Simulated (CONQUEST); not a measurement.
Sn: equation of state with PBE

The system is Sn.

```
CELL_PARAMETERS angstrom
4.57264 0.00000 0.00000
0.00000 4.57264 0.00000
0.00000 0.00000 6.46669
ATOMIC_POSITIONS crystal
Sn 0.00000 0.50000 0.25000
Sn 0.50000 0.00000 0.75000
Sn 0.00000 0.00000 0.50000
Sn 0.50000 0.50000 0.00000
```

This isn't the form of Sn at room conditions, which is tetragonal (white tin).

```yaml
Program: CONQUEST 1.3
Task: equation of state
Functional: PBE
Potentials_or_basis: PseudoDojo NC PBE, DZ, grid of 48 × 48 × 64 points
k_mesh: 6 × 6 × 4
Occupations: fermi-dirac, width 0.05 eV
Spin: no spin polarisation
```

```json
{
 "Equilibrium volume": "36.61 Å³/atom (rough: see the caveat)",
 "Bulk modulus": "37 GPa (rough)"
}
```

Energy against volume, from the lowest point:
```tsv
volume (Å³/atom)	energy (meV/atom)
31.775	92.43
32.451	65.86
33.127	43.66
33.803	26.31
34.479	14.22
35.155	5.57
35.831	0.00
```

All runs of the series together: 3.8 min on 1 thread of AMD EPYC 7R43 64-Core Processor (Zen 3), on a shared host.

Caveat: the minimum lies near or beyond the end of the volumes run; the atomic basis is small; the basis of atomic orbitals isn't converged, which shifts pressures, moduli and gaps.
